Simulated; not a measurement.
All numbers below come from DFT PBE, scalar-relativistic, plane waves, PAW. Settings: cutoff 420 eV, Γ-centred meshes spaced at most about 0.3 Å⁻¹, and about 0.25 Å⁻¹ or finer for metals (2π included), Gaussian smearing. No spin polarisation.

Each guess is relaxed in cell and atoms at zero pressure, on a coarse mesh first where it starts far from rest and then on a converged one. The steps can't lower the symmetry of the start, but it can rise. Energies are static (0 K, no zero-point motion).

This guess for B2W isn't its lowest structure:

```xyz
6
Lattice="3.4150 0.0000 0.0000 0.0000 3.4150 0.0000 0.0000 0.0000 5.5923" Properties=species:S:1:pos:R:3 pbc="T T T"
B     0.6100    0.6100    1.7699
B     2.8049    2.8049    1.7699
B     2.8049    0.6100    1.7699
B     0.6100    2.8049    1.7699
W     1.7075    1.7075    2.8810
W     0.0000    0.0000    5.5779
```

Task: Where does the relaxation end?

Result: P4mm at 10.9 Å³/atom → P4/mmm at 10.3 Å³/atom. Conventional cell: a = 3.087 Å, c = 3.253 Å. B has 4 B at 2.18 Å and 4 W at 2.24 Å; W has 8 B at 2.24 Å.

```cif
data_structure
_symmetry_space_group_name_H-M 'P4/mmm'
_symmetry_Int_Tables_number 123
_cell_length_a 3.0866
_cell_length_b 3.0866
_cell_length_c 3.2529
_cell_angle_alpha 90.000
_cell_angle_beta 90.000
_cell_angle_gamma 90.000
_cell_volume 30.99
loop_
_atom_site_label
_atom_site_type_symbol
_atom_site_symmetry_multiplicity
_atom_site_Wyckoff_symbol
_atom_site_fract_x
_atom_site_fract_y
_atom_site_fract_z
_atom_site_occupancy
B1 B 2 f 0.00000 0.50000 0.00000 1
W1 W 1 b 0.00000 0.00000 0.50000 1
```

Task: How far does this end lie above the lowest form of B2W relaxed in the same way, and what is that form?

Result: It lies 0.61 eV/atom above the lowest of the 5 forms computed, a structure that the Crystallography Open Database (COD) lists. Space group P6_3/mmc (No. 194), hexagonal, a = 3.018 Å, c = 14.053 Å. B on a site of symmetry 3m is surrounded by 3 B at 1.86 Å and 4 W at 2.22–2.35 Å; B on a site of symmetry -6m2 has 3 B at 1.74 Å and 6 W at 2.38 Å; B on a second site of symmetry -6m2 is surrounded by 3 B at 1.74 Å and 6 W at 2.38 Å; around W lie 10 B at 2.22–2.38 Å. That form has 9.2 Å³/atom and no gap on its mesh, nor has the guess's end. Counting B atoms around W (those within 1.25 times the shortest such distance or 1.15 times the sum of covalent radii), the guess's end has W 8 and the lowest form has W 10. The lowest form holds B–B nets (shortest 1.74 Å); in the guess's end the shortest B–B distance is 2.18 Å, near bonding range too.

Spin–orbit coupling, which can matter for W, is left out. Some types were kept out of the candidates beforehand, so the set may lack a known form.
